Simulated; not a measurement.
Runs of the program on TaRu. The structure is tetragonal, space group P4/mmm (No. 123). Conventional cell: a = 3.053 Å, b = 3.053 Å, c = 3.389 Å, α = 90.00°, β = 90.00°, γ = 90.00°. Ta (site symmetry 4/mmm) is surrounded by 8 Ru at 2.74 Å and 4 Ta at 3.05 Å. Around Ru (site symmetry 4/mmm) lie 8 Ta at 2.74 Å and 4 Ru at 3.05 Å.

```csv
task,level,spin,cell,points for each segment of the path,gap on the mesh (eV),pressure (GPa),relaxed volume (Å³/atom)
relaxation of cell and atoms,PBEsol+D4,off,relaxed,-,none,0.0,15.36
relaxation of cell and atoms,PBEsol+D3(BJ)-ATM,off,relaxed,-,none,0.0,(a)
band structure,PBEsol,"SOC, no magnetisation",as given,14,none,-5.2,-
relaxation of cell and atoms,PBEsol,off,relaxed,-,none,0.0,(b)
band structure,PBEsol,off,as given,14,none,-5.1,-
```

Alike in all rows: potentials or basis built-in PAW; k mesh 9 × 9 × 8; cutoff (eV) 420; smearing fermi-dirac 0.05 eV.

Q: Fill in the values left out.

A: (a) 15.19; (b) 15.49.

Caveats: the PAW data sets come from PBE, with cores solved anew for the run's functional, which leaves a small shift of forces and pressure; the plane-wave basis is chosen anew once the cell has moved, so the energies of steps on either side of that aren't comparable (some runs); pairwise dispersion overbinds metals, which lowers pressure and volume (some runs); spin-orbit coupling is left out, which moves the levels of the heavy elements (some runs).

A k mesh can miss the band edges, and rows without SOC leave out spin-orbit coupling on Ru, Ta.

A gap of «none» marks a metal or a gap under the smearing width.

Cost: 5 timed runs behind this (inputs of 2 atoms) took 2.6 to 13 s of wall time each (median 8.2 s), on 2 threads of AMD EPYC 7R13 (Zen 3). Among them: PBEsol band structure, 2.6 s; PBEsol cell relaxation, 8.1 s; PBEsol+D4 cell relaxation, 8.2 s; PBEsol band structure with spin-orbit coupling, 13 s. This isn't a like-for-like benchmark. The hosts were shared with other jobs. The program was a development build.
